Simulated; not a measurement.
# TiS (P-6m2): further runs, part 2 of 2

## Step 4: Relaxation of cell and atoms, PBEsol, target pressure 5 GPa, at which the enthalpy is minimised

input.yaml

```yaml
crystal:
  lattice:
    - [3.2671707815, 0.0, 0.0]
    - [-1.6335853908, 2.8294528953, 0.0]
    - [0.0, 0.0, 3.21706211]
  atoms:
    - { symbol: Ti, position: [0.6666666667, 0.3333333333, 0.0] }
    - { symbol: S, position: [0.0, 0.0, 0.5] }
hamiltonian:
  xc: pbesol
  pseudopotentials: { kind: paw }
kpoints:
  mp_grid: { grid: [9, 9, 8] }
scf:
  occupations: { method: fermi_dirac, width: 0.05 }
output:
  forces: true
  stress: true
  eigenvalues: true
  write_density: true
  write_potential: true
  elf: true
  volumetric_format: npy
relax:
  f_tol: 0.01
  max_steps: 40
  cell: { stress_tol: 0.05, p_target: 5.0 }
```

Potentials or basis: built-in PAW.

Run with:

```bash
$ dft run input.yaml --threads 2 --pin off --max-ram 5632MiB --backend cpu --events-out ev --progress --plain --runs-dir out
```

Log:

```text
Warning: RAYON_NUM_THREADS=2 ignored (pool sized by the plan → 2); use --threads N
Engine: dft, aarch64-unknown-linux-gnu
Pseudopotentials: kind: paw
Pseudopotential: Ti, paw, valence charge 12, recommended cutoff 420 eV (normal), Ti.paw
Pseudopotential: S, paw, valence charge 6, recommended cutoff 420 eV (normal), S.paw
Functional definition: PBEsol
  exchange = pbesol_x
  correlation = pbesol_c
Crystal: 2 atoms, lattice volume = 29.740 Å³
Basis set: ecut = 420 eV, 611 PW (Γ), exchange–correlation on 48×48×48 points (8 copies of the dense FFT grid, shifted against one another)
Bands: 13, of which v1, the nominal top of the filled ones, is band 9 counted from 1 (8 counted from 0)
Symmetry: 12 space group operations
Space group: P-6m2 (ITA 187), of the structure as read, at distance tolerance 3.1e-5 Å
k-points: 60 of 648 (time reversal used)
Non-local potential: Ti, projectors of the file, l = 0: 3, l = 1: 2, l = 2: 3, l = 3: 1
Non-local potential: S, projectors of the file, l = 0: 2, l = 1: 2, l = 2: 2
PAW form: soft (Blöchl's): semilocal exchange-correlation on the pseudo side does not see the compensation charge
PAW frozen core: Ti, regenerated for the run's functional, and the local potential with it (the file was generated under x = pbe(κ = 0.804, μ = 0.2195149727645171), c = pbe(β = 0.06672455060314922))
PAW frozen core: S, regenerated for the run's functional, and the local potential with it (the file was generated under x = pbe(κ = 0.804, μ = 0.2195149727645171), c = pbe(β = 0.06672455060314922))
PAW one-centre angular grid: Ti, 590 points (default); XC on 64 Gauss nodes
PAW one-centre angular grid: S, 110 points (default); XC on 64 Gauss nodes
Initial density: superposition of atomic densities (neutral atoms: chi_scale 0, normalization atom), corrected by the library's trained network
Initial wavefunctions: pseudopotential atomic-orbital guess
Functional: x = pbesol(κ = 0.804, μ = 0.12345679012345678), c = pbesol(β = 0.046)
SCF iter   1: F=—  HF=-3362.069482 eV  |F-HF|=—  |Δ(HF+E_count)|=         —  Δρ=9.57e-3  dr2=2.41e-2  ethr=1.77e-3  ⟨swp⟩=5.0  Hψ=4221  notcnv=0
preconditioner: auto → none  [metal: Δε(μ)=0.107 eV  Ē_g=8.090 eV  σ=0.050 eV  W_gap=0.49  n_scr=8 (ndim 8)  ℏωp=21.5 eV  f_vac=0.000  D(μ)=0.28/eV (n_scr^D=0)  sad-step TF]
SCF iter   2: F=—  HF=-3362.063391 eV  |F-HF|=—  |Δ(HF+E_count)|=   6.09e-3  Δρ=4.78e-3  dr2=6.41e-3  ethr=1.34e-4  ⟨swp⟩=2.0  Hψ=1496  notcnv=0
SCF iter   3: F=—  HF=-3362.061775 eV  |F-HF|=—  |Δ(HF+E_count)|=   1.62e-3  Δρ=4.91e-4  dr2=3.85e-5  ethr=3.56e-5  ⟨swp⟩=2.5  Hψ=1435  notcnv=0
SCF iter   4: F=—  HF=-3362.061773 eV  |F-HF|=—  |Δ(HF+E_count)|=   2.61e-6  Δρ=7.55e-5  dr2=1.98e-6  ethr=2.14e-7  ⟨swp⟩=2.4  Hψ=1280  notcnv=0
iter 5 did not close the SCF: its close was put off for the readings that it lacked (scf_convergence_deferred on its scf_iter line)
SCF iter   5: F=-3362.061773 eV  HF=-3362.061773 eV  |F-HF|=9.04e-9  |Δ(HF+E_count)|=   2.00e-7  Δρ=1.37e-5  dr2=4.23e-8  ethr=1.10e-8  ⟨swp⟩=2.0  Hψ=1079  notcnv=0
SCF iter   6: F=-3362.061773 eV  HF=-3362.061773 eV  |F-HF|=3.41e-10  |Δ(HF+E_count)|=   9.26e-9  Δρ=1.84e-6  dr2=5.21e-10  ethr=2.35e-10  ⟨swp⟩=5.1  Hψ=4009  notcnv=0
SCF 1 converged in 6 iterations: F = -3362.061773 eV  dr2 = 5.21e-10
relax step   1: F+E_penalty+E_count = -3362.06177258 eV  Δ(F+E_penalty+E_count) = +0.000e0 eV  max|allowed force component| = 4.626e-17 eV/Å  Δτ_max = 0.0000 Å  P = -5.518 GPa  Ω = 29.740 Å³  (6 SCF iters, dr2 threshold 1.00e-7 eV, accepted)
Crystal: 2 atoms, lattice volume = 27.693 Å³
Basis set: ecut = 420 eV, 539 PW (Γ), exchange–correlation on 48×48×48 points (8 copies of the dense FFT grid, shifted against one another)
Initial density: handed on by an earlier stage of this run
Initial wavefunctions: those handed on with the density
[... 40 lines left out ...]
SCF iter   1: F=—  HF=-3362.068486 eV  |F-HF|=—  |Δ(HF+E_count)|=         —  Δρ=4.73e-5  dr2=7.85e-8  ethr=3.50e-8  ⟨swp⟩=3.1  Hψ=6466  notcnv=0
preconditioner: auto → none  [metal: Δε(μ)=0.111 eV  Ē_g=8.433 eV  σ=0.050 eV  W_gap=0.46  n_scr=8 (ndim 8)  ℏωp=22.3 eV  f_vac=0.000  D(μ)=0.31/eV (n_scr^D=0)]
SCF iter   2: F=—  HF=-3362.068490 eV  |F-HF|=—  |Δ(HF+E_count)|=   3.29e-6  Δρ=2.29e-5  dr2=1.66e-8  ethr=4.36e-10  ⟨swp⟩=2.2  Hψ=1315  notcnv=0
SCF iter   3: F=—  HF=-3362.068490 eV  |F-HF|=—  |Δ(HF+E_count)|=   2.26e-8  Δρ=2.48e-6  dr2=4.31e-10  ethr=9.20e-11  ⟨swp⟩=2.5  Hψ=1321  notcnv=0
iter 4 did not close the SCF: its close was put off for the readings that it lacked (scf_convergence_deferred on its scf_iter line)
SCF iter   4: F=-3362.068490 eV  HF=-3362.068490 eV  |F-HF|=5.00e-12  |Δ(HF+E_count)|=  2.46e-10  Δρ=3.79e-7  dr2=1.16e-11  ethr=2.40e-12  ⟨swp⟩=2.2  Hψ=1218  notcnv=0
iter 5 did not close the SCF: its close was put off for the readings that it lacked (scf_convergence_deferred on its scf_iter line)
SCF iter   5: F=-3362.068490 eV  HF=-3362.068490 eV  |F-HF|=0.00e0  |Δ(HF+E_count)|=  8.19e-12  Δρ=2.95e-8  dr2=1.73e-13  ethr=1.00e-12  ⟨swp⟩=1.0  Hψ=780  notcnv=0
iter 6 did not close the SCF: its close was put off for the readings that it lacked (scf_convergence_deferred on its scf_iter line)
SCF iter   6: F=-3362.068490 eV  HF=-3362.068490 eV  |F-HF|=9.09e-13  |Δ(HF+E_count)|=  9.09e-13  Δρ=3.99e-9  dr2=3.40e-15  ethr=1.00e-12  ⟨swp⟩=1.0  Hψ=780  notcnv=0
iter 7 did not close the SCF: its close was put off for the readings that it lacked (scf_convergence_deferred on its scf_iter line)
SCF iter   7: F=-3362.068490 eV  HF=-3362.068490 eV  |F-HF|=1.36e-12  |Δ(HF+E_count)|=    0.00e0  Δρ=1.09e-9  dr2=1.75e-16  ethr=1.00e-12  ⟨swp⟩=1.0  Hψ=780  notcnv=0
SCF iter   8: F=-3362.068490 eV  HF=-3362.068490 eV  |F-HF|=4.55e-13  |Δ(HF+E_count)|=  9.09e-13  Δρ=2.15e-10  dr2=6.85e-18  ethr=1.00e-12  ⟨swp⟩=1.7  Hψ=1877  notcnv=0
SCF 5 converged in 8 iterations: F = -3362.068490 eV  dr2 = 6.85e-18
relax step   5: F+E_penalty+E_count = -3362.06848957 eV  Δ(F+E_penalty+E_count) = +1.876e-4 eV  max|allowed force component| = 9.252e-18 eV/Å  Δτ_max = 0.0000 Å  P = +4.988 GPa  Ω = 27.776 Å³  stress off target by 2.30e-2 GPa  SCF on the basis re-selected at this cell (its energy is not comparable with the rows above)  (8 SCF iters)
basis re-selected at this cell: Δ(F+E_penalty+E_count) = +1.876e-4 eV, ΔP = +0.003 GPa vs the last step (what re-selecting the basis moved, of the pressure what is left beyond the Pulay correction that the steps carried, after the strain that the cell walked since its last selection, with what the two solves' SCF thresholds leave and, on support functions, any second-order correction that the steps lacked; it is no measure of the basis error at this ecutwfc). This SCF's stress stands 2.30e-2 GPa from its target on what of the cell is left free (relax.cell.stress_tol is 5.00e-2 GPa) and its largest allowed force component is 9.25e-18 eV/Å (relax.f_tol is 1.00e-2 eV/Å): within both
SCF converged after 8 iterations
Free energy (F): -3362.068490 eV
Harris-Foulkes:  -3362.068490 eV  (|F-HF|=4.55e-13)
Internal energy: -3362.065698 eV  (E = F + TS)
E sigma→0 (E₀):  -3362.067094 eV
Entropy (-TS):   -0.002792 eV (-1.396 meV/atom)
Fermi energy:    14.577372 eV
--- Per-component energies (eV) ---
  E_band       = -111.465834
  E_kinetic    = 386.705208
  E_local      = -884.798029  (includes V_loc(G=0)·N_el)
  E_nonlocal   = 37.333676
  E_hartree    = 369.570117
  E_xc         = -196.547355
  E_vxc        = -213.890178  (∫ρ·V_xc dr)
  E_paw        = -1607.076025  (= ΣΔE_a)
  E_vpaw       = -175.956870  (= ΣTr[D̂ρ^β])
  E_aug_tail   = 0.000125  (compensation charges beyond the density's cutoff)
  E_ewald      = -1467.454748
  E_core_change = 0.201334  (= ΣΔE_core)
  E_smearing   = -0.002792  (= −TS)
  E_closure    = 0.000000  (closes the sum)
  Σ components = -3362.068490   (vs F -3362.068490, Δ=0.00e0)
--- Forces (eV/Å), atoms counted from 1 ---
  atom   1  Ti    -0.00000000     0.00000000     0.00000000
  atom   2  S     -0.00000000     0.00000000     0.00000000
  max |Σ_I F_I| component: 1.25e-16 eV/Å
--- Stress (GPa, compression-positive) ---
        4.994197      -0.000000      -0.000000
       -0.000000       4.994197      -0.000000
       -0.000000      -0.000000       4.977026
  P = ⅓ Tr σ = 4.9885 GPa (49.885 kbar)
--- Band table (eV; the first three rows and the last of 60) ---
  k-point 0: bands = ["-42.2267", "-18.6704", "-18.4691", "-18.4691", "-1.5172", "11.4183", "11.4183", "11.8515", "12.1984", "16.0223", "16.0223", "17.5264", "17.5264"]
  k-point 1: bands = ["-42.2238", "-18.7072", "-18.4660", "-18.4660", "-1.3284", "10.2552", "11.5128", "11.5128", "13.4873", "15.4789", "15.4789", "17.8163", "17.8163"]
  k-point 2: bands = ["-42.2169", "-18.7950", "-18.4585", "-18.4585", "-0.8222", "8.4286", "11.7390", "11.7390", "14.7650", "14.7774", "14.7774", "17.6822", "17.6822"]
  k-point 59: bands = ["-42.1732", "-18.8283", "-18.6390", "-18.6101", "1.0812", "7.7715", "8.2334", "9.7169", "14.4052", "16.9180", "17.3129", "18.2515", "19.0875"]
--- Relaxed structure (4 steps of the walk, 4 accepted, 1 SCFs on fresh bases) ---
  F+E_penalty+E_count = -3362.06848957 eV   max|allowed force component| = 9.252e-18 eV/Å   (the final SCF, on the basis selected at the relaxed cell)
  cell:  # Å, volume = 27.7759 Å³
    - [3.185397407872761, 2.8144942188005434e-11, 2.568544259869427e-18]
    - [-1.5926987039607547, 2.7586350763528396, -1.2842721299543663e-18]
    - [2.5291504389809814e-18, 1.733168448949485e-33, 3.16089795187889]
  atoms:
    - { symbol: Ti, position: [0.6666666666666666, 0.3333333333333333, -1.4444474582904269e-34] }
    - { symbol: S, position: [-2.7755575615628914e-17, -2.8361341922617052e-34, 0.49999999999999994] }
```

It took 8.2 s on 2 threads of Arm Neoverse V1, shared host; peak memory 0.33 GiB.

Results:

* Free energy: -3362.0685 eV
* Relaxed volume: 13.89 Å³/atom
* Relaxed cell: a = 3.185 Å, b = 3.185 Å, c = 3.161 Å, α = 90.00°, β = 90.00°, γ = 120.00°
* Space group after relaxing (to 0.05 Å): P-6m2 (No. 187)
* Energy change on relaxing (the enthalpy is what falls): -3.4 meV/atom
* Ionic steps: 5
* Pressure after relaxing: 5.0 GPa
* Band gap on the k mesh: none (metal or under the smearing width)

The path:
```
step  energy change (eV)  largest force (eV/Å)  volume (Å³)
   1              0.0000                0.0000        29.74
   2             -0.0002                0.0000        27.69
   3             -0.0068                0.0000        27.78
   4             -0.0069                0.0000        27.78
   5             -0.0067                0.0000        27.78
```

Final structure:
```
Ti S
1.0
     3.18540    0.00000    0.00000
    -1.59270    2.75864    0.00000
     0.00000    0.00000    3.16090
Ti S
1 1
Direct
  0.66667 0.33333 0.00000
  0.00000 0.00000 0.50000
```

Caveat: the plane-wave basis is chosen anew once the cell has moved, so the energies of steps on either side of that aren't comparable; the PAW data sets come from PBE, with cores solved anew for the run's functional, which leaves a small shift of forces and pressure.

## Step 5: Overview

```tsv
cell	target pressure (GPa)	gap on the mesh (eV)	pressure (GPa)
relaxed	-	none	0.0
relaxed to 2 GPa	2	none	2.0
relaxed to 5 GPa	5	none	5.0
```

Alike in all rows: task relaxation of cell and atoms; level PBEsol; potentials or basis built-in PAW; no spin polarisation; k mesh 9 × 9 × 8; cutoff (eV) 420; smearing fermi-dirac 0.05 eV.

Caveats: the plane-wave basis is chosen anew once the cell has moved, so the energies of steps on either side of that aren't comparable; the PAW data sets come from PBE, with cores solved anew for the run's functional, which leaves a small shift of forces and pressure.

Total energies depend on the potentials used, so only differences within one code and one set of settings carry meaning.
